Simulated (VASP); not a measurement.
A run of VASP 6.6.1:

POSCAR

```
BaO
1.0
    3.8186334614      0.0000000000      0.0000000000
   -1.9093167307      3.3070335853      0.0000000000
    0.0000000000      0.0000000000      6.6541991900
Ba O
2 2
Direct
    0.6666666667      0.3333333333      0.7500000000
    0.3333333333      0.6666666667      0.2500000000
    0.0000000000      0.0000000000      0.0000000000
    0.0000000000      0.0000000000      0.5000000000
```

File INCAR.step1:

```
ALGO     = Normal         # electronic algorithm
EDIFF    = 1E-5           # SCF threshold, eV
ENCUT    = 520            # plane-wave cutoff, eV
GGA      = PE             # functional
ISIF     = 2              # what is computed and relaxed
ISMEAR   = -1             # smearing method
LASPH    = T              # aspherical terms in the spheres
LCHARG   = F              # write CHGCAR
LREAL    = F              # projectors in reciprocal space
LWAVE    = T              # write WAVECAR
NELM     = 100            # most SCF steps
PREC     = Accurate       # precision mode
SIGMA    = 0.05           # smearing width, eV
```

INCAR.step2

```
AEXX     = 0.25           # exact-exchange fraction
ALGO     = Normal         # electronic algorithm
EDIFF    = 1E-6           # SCF threshold, eV
ENCUT    = 520            # plane-wave cutoff, eV
GGA      = PE             # functional
HFSCREEN = 0.4            # screening, 1/A
ISIF     = 2              # what is computed and relaxed
ISMEAR   = -1             # smearing method
ISTART   = 1            
LASPH    = T              # aspherical terms in the spheres
LCHARG   = F              # write CHGCAR
LHFCALC  = T              # exact exchange
LREAL    = F              # projectors in reciprocal space
LWAVE    = F              # write WAVECAR
NELM     = 100            # most SCF steps
PREC     = Accurate       # precision mode
PRECFOCK = Fast         
SIGMA    = 0.05           # smearing width, eV
```

File KPOINTS:

```
k-points
0
Gamma
  4 4 2
```

Potentials or basis: VASP PAW PBE potentials, release 64 (Ba_sv, O).

Run with:

```sh
$ cat potpaw_PBE.64/Ba_sv/POTCAR potpaw_PBE.64/O/POTCAR > POTCAR
$ cp INCAR.step1 INCAR
$ mpirun -np 1 vasp_std > vasp.out
$ cp INCAR.step2 INCAR
$ mpirun -np 1 vasp_std > vasp.out
```

Hardware: 1 thread of Intel(R) Xeon(R) Platinum 8559C (Emerald Rapids) (shared host).

Question: How long does it take, and how much memory?

Answer: It took 3.7 min on 1 thread of Intel(R) Xeon(R) Platinum 8559C (Emerald Rapids), on a shared host, peak memory 0.29 GiB. Counts: scf iterations 9, k points 8.
